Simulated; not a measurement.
Crystal: LaSi3Rh.

```
CELL_PARAMETERS angstrom
-2.13487 2.13487 4.93463
2.13487 -2.13487 4.93463
2.13487 2.13487 -4.93463
ATOMIC_POSITIONS crystal
La 0.99950 0.99950 0.00000
Rh 0.65453 0.65453 0.00000
Si 0.76202 0.26202 0.50000
Si 0.26202 0.76202 0.50000
Si 0.41193 0.41193 0.00000
```

The cell is a database's computed one.

Base run:

| Item | Value |
| --- | --- |
| Program | unnamed code |
| Functional | PBEsol |
| Potentials or basis | built-in PAW |
| Cutoff | 420 eV (not typed: the program's choice for these potentials) |
| k mesh | 9 × 9 × 9 |
| Occupations | fermi-dirac, width 0.05 eV |
| Spin | no spin polarisation |

Its results: band gap on the k mesh none (metal or under the smearing width); pressure -2.8 GPa; largest force 0.106 eV/Å.

Question: The run is repeated on the same cell with these changes: functional from PBEsol to LDA. What comes out?

Answer: Band gap on the k mesh none (metal or under the smearing width); pressure -5.1 GPa; largest force 0.191 eV/Å.

LDA binds more tightly than PBEsol, so the same cell stands under less pressure.

Caveats: spin-orbit coupling is left out, which moves the levels of the heavy elements; the PAW data sets come from PBE, with cores solved anew for the run's functional, which leaves a small shift of forces and pressure.

Wall-clock times with 5 atoms in the input: PBEsol band structure, 17 s; LDA band structure, 17 s. They ran on 2 threads of Intel Xeon Platinum 8488C (Sapphire Rapids). Launch command: `dft run input.yaml --threads 2 --pin off --max-ram 5632MiB --backend cpu --events-out ev --progress --plain --runs-dir out`. This isn't a like-for-like benchmark. The hosts were shared, so the times are rough. The program was a development build.
